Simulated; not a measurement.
HfCo:

```xyz
4
Lattice="1.5830 -4.6988 0.0000 1.5830 4.6988 0.0000 0.0000 0.0000 4.1800" Properties=species:S:1:pos:R:3 pbc="T T T"
Hf    1.5830    3.3783    1.0450
Hf    1.5830   -3.3783    3.1350
Co    1.5830    0.7972    1.0450
Co    1.5830   -0.7972    3.1350
```

The cell comes from a database or a generator and needn't be the stable form of this composition.

Program: an electronic-structure code. Alike in all runs: task single point; level LDA+U; potentials or basis built-in PAW; spin collinear, antiferromagnetic start; cell as given; k mesh 7 × 7 × 5; cutoff (eV) 420; smearing fermi-dirac 0.05 eV.

Task: Order these runs on this cell by their pressure, lowest first.
A. U Co d U = 2 eV, Hf d U = 2 eV
B. U Co d U = 3 eV, Hf d U = 3 eV
C. U Co d U = 6 eV, Hf d U = 6 eV
D. U Co d U = 4 eV, Hf d U = 4 eV
E. U Co d U = 5 eV, Hf d U = 5 eV

Result: A (-5.9 GPa), B (-3.3 GPa), D (0.0 GPa), E (4.3 GPa), C (9.9 GPa).

Caveats: the magnetic or orbital state may not be the lowest; the PAW data sets come from PBE, with cores solved anew for the run's functional, which leaves a small shift of forces and pressure; the U is typed as a test and isn't derived for this compound.

Not every run made on this cell is shown here.

Cost: 5 timed runs behind this (LDA+U single point; inputs of 4 atoms) needed 2.8 to 7.7 min of wall time each (median 3.6 min), on 2 threads of Arm Neoverse V1. Launch command: `dft run input.yaml --threads 2 --pin off --max-ram 5632MiB --backend cpu --events-out ev --progress --plain --runs-dir out`. The hosts were shared, and the program was a development build.
